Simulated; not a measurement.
Input and command of a plane-wave DFT calculation:

```yaml
crystal:
  lattice:
    - [-6.8227155016, 6.8227155016, 0.0]
    - [-6.8227155016, 0.0, 6.8227155016]
    - [0.0, 6.8227155016, 6.8227155016]
  atoms:
    - { symbol: Mg, position: [0.9839353643, 1.0064266305, 0.3387115893], spin: 0.2 }
    - { symbol: Ga, position: [0.3333333333, 1.0, 0.3333333333] }
    - { symbol: Ga, position: [1.0, 0.3333333333, 0.3333333333] }
    - { symbol: Ga, position: [1.0, 1.0, 0.6666666667] }
    - { symbol: Ga, position: [0.6666666667, 1.0, 0.3333333333] }
    - { symbol: Ga, position: [0.3333333333, 0.3333333333, 0.3333333333] }
    - { symbol: Ga, position: [0.3333333333, 1.0, 0.6666666667] }
    - { symbol: Ga, position: [1.0, 0.6666666667, 0.3333333333] }
    - { symbol: Ga, position: [1.0, 0.3333333333, 0.6666666667] }
    - { symbol: Ga, position: [1.0, 1.0, 0.0] }
    - { symbol: Ga, position: [0.6666666667, 0.3333333333, 0.3333333333] }
    - { symbol: Ga, position: [0.6666666667, 1.0, 0.6666666667] }
    - { symbol: Ga, position: [0.3333333333, 0.6666666667, 0.3333333333] }
    - { symbol: Ga, position: [0.3333333333, 0.3333333333, 0.6666666667] }
    - { symbol: Ga, position: [0.3333333333, 1.0, 0.0] }
    - { symbol: Ga, position: [1.0, 0.6666666667, 0.6666666667] }
    - { symbol: Ga, position: [1.0, 0.3333333333, 0.0] }
    - { symbol: Ga, position: [0.6666666667, 0.6666666667, 0.3333333333] }
    - { symbol: Ga, position: [0.6666666667, 0.3333333333, 0.6666666667] }
    - { symbol: Ga, position: [0.6666666667, 1.0, 1.0] }
    - { symbol: Ga, position: [0.3333333333, 0.6666666667, 0.6666666667] }
    - { symbol: Ga, position: [0.3333333333, 0.3333333333, 0.0] }
    - { symbol: Ga, position: [1.0, 0.6666666667, 1.0] }
    - { symbol: Ga, position: [0.6666666667, 0.6666666667, 0.6666666667] }
    - { symbol: Ga, position: [0.6666666667, 0.3333333333, 0.0] }
    - { symbol: Ga, position: [0.3333333333, 0.6666666667, 0.0] }
    - { symbol: Ga, position: [0.6666666667, 0.6666666667, 1.0] }
    - { symbol: "N", position: [0.8993329556, 0.9087451603, 0.2620763652], spin: 0.2 }
    - { symbol: "N", position: [0.2675381773, 0.9140850177, 0.2390850756], spin: 0.2 }
    - { symbol: "N", position: [0.9196638331, 0.2469577453, 0.2459455331], spin: 0.2 }
    - { symbol: "N", position: [0.9105246055, 0.9186492184, 0.5834828315], spin: 0.2 }
    - { symbol: "N", position: [0.5833333333, 0.9166666667, 0.25] }
    - { symbol: "N", position: [0.25, 0.25, 0.25] }
    - { symbol: "N", position: [0.25, 0.9166666667, 0.5833333333] }
    - { symbol: "N", position: [0.9166666667, 0.5833333333, 0.25] }
    - { symbol: "N", position: [0.9166666667, 0.25, 0.5833333333] }
    - { symbol: "N", position: [0.9166666667, 0.9166666667, 0.9166666667] }
    - { symbol: "N", position: [0.5833333333, 0.25, 0.25] }
    - { symbol: "N", position: [0.5833333333, 0.9166666667, 0.5833333333] }
    - { symbol: "N", position: [0.25, 0.5833333333, 0.25] }
    - { symbol: "N", position: [0.25, 0.25, 0.5833333333] }
    - { symbol: "N", position: [0.25, 0.9166666667, 0.9166666667] }
    - { symbol: "N", position: [0.9166666667, 0.5833333333, 0.5833333333] }
    - { symbol: "N", position: [0.9166666667, 0.25, 0.9166666667] }
    - { symbol: "N", position: [0.5833333333, 0.5833333333, 0.25] }
    - { symbol: "N", position: [0.5833333333, 0.25, 0.5833333333] }
    - { symbol: "N", position: [0.5833333333, 0.9166666667, 0.9166666667] }
    - { symbol: "N", position: [0.25, 0.5833333333, 0.5833333333] }
    - { symbol: "N", position: [0.25, 0.25, 0.9166666667] }
    - { symbol: "N", position: [0.9166666667, 0.5833333333, 0.9166666667] }
    - { symbol: "N", position: [0.5833333333, 0.5833333333, 0.5833333333] }
    - { symbol: "N", position: [0.5833333333, 0.25, 0.9166666667] }
    - { symbol: "N", position: [0.25, 0.5833333333, 0.9166666667] }
    - { symbol: "N", position: [0.5833333333, 0.5833333333, 0.9166666667] }
  host:
    lattice:
      - [0.0, 2.2742385005, 2.2742385005]
      - [2.2742385005, 0.0, 2.2742385005]
      - [2.2742385005, 2.2742385005, 0.0]
    atoms:
      - { symbol: Ga, position: [0.0, 0.0, 0.0] }
      - { symbol: "N", position: [0.25, 0.25, 0.25] }
basis:
  ecutwfc: 420
  xc_grid: 2
kpoints:
  mp_grid: { grid: [2, 2, 2], shift: [0.0, 0.0, 0.0] }
hamiltonian:
  xc: pbe
scf:
  occupations: { method: gaussian, width: 0.01 }
output:
  forces: true
  stress: false
  eigenvalues: true
  populations: true
  charged_corrections:
    defect_position: [1.0, 1.0, 0.33333333]
    epsilon: [[10.9987, 0.0, 0.0], [0.0, 10.9987, 0.0], [0.0, 0.0, 10.9987]]
  write_density: true
  write_potential: true
  elf: true
  volumetric_format: npy
magnetization:
  spin_polarized: true
relax:
  adjacent_minimum: "off"
  f_tol: 0.025
  max_steps: 45
```

```bash
dft run input.yaml --threads 8 --pin off --max-ram 20480MiB --backend cpu --events-out ev --progress --plain --runs-dir out
```

Processor: Intel(R) Xeon(R) Processor @ 2.50GHz (Skylake/Cascade Lake), 8 threads, on a host shared with other jobs.

Question: How long does it run, and how much memory does it take?

Answer: About 7 min on 8 threads of Intel(R) Xeon(R) Processor @ 2.50GHz (Skylake/Cascade Lake), with other jobs on the host, peak memory 7.2 GiB. It solves 296 bands at 8 k points (the mesh reduced by the symmetry that the task leaves, which can be less than the crystal's) with about 12339 plane waves, in 41 SCF iterations over 4 ionic steps.
